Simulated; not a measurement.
The system is LaTe.

```
La Te
1.0
     0.00000    3.21800    3.21800
     3.21800    0.00000    3.21800
     3.21800    3.21800    0.00000
La Te
1 1
Direct
  0.00000 0.00000 0.00000
  0.50000 0.50000 0.50000
```

* Program: an electronic-structure code
* Task: relaxation of cell and atoms
* Functional: revPBE
* Potentials or basis: built-in PAW
* Cutoff: 420 eV (not typed: the program's choice for these potentials)
* k mesh: 7 × 7 × 7
* Occupations: fermi-dirac, width 0.05 eV
* Spin: no spin polarisation

At the start: volume 33.32 Å³/atom.

Task: How do energy, volume and symmetry change on relaxing?

Result: It ends after 5 steps and the volume is 34.83 Å³/atom (+4.5 %); space group Fm-3m (No. 225, to 0.05 Å).

Step by step:
| step | energy change (eV) | largest force (eV/Å) | volume (Å³) |
| --- | --- | --- | --- |
| 1 | 0.0000 | 0.0000 | 66.65 |
| 2 | -0.0129 | 0.0000 | 71.72 |
| 3 | -0.0222 | 0.0000 | 69.82 |
| 4 | -0.0222 | 0.0000 | 69.65 |
| 5 | -0.0225 | 0.0000 | 69.65 |

Final structure:
```
La Te
1.0
     0.00000    3.26562    3.26562
     3.26562    0.00000    3.26562
     3.26562    3.26562    0.00000
La Te
1 1
Direct
  0.00000 0.00000 0.00000
  0.50000 0.50000 0.50000
```

Caveat: the plane-wave basis is chosen anew once the cell has moved, so the energies of steps on either side of that aren't comparable; the PAW data sets come from PBE, with cores solved anew for the run's functional, which leaves a small shift of forces and pressure.

Time and hardware: the revPBE cell relaxation behind this (2 atoms in its input) took 2.8 s of wall time on 2 threads of Intel Xeon 6975P-C (Granite Rapids), with a peak memory of 0.44 GiB. The command was `dft run input.yaml --threads 2 --pin off --max-ram 5632MiB --backend cpu --events-out ev --progress --plain --runs-dir out`. The host was shared with other jobs. The program was a development build.
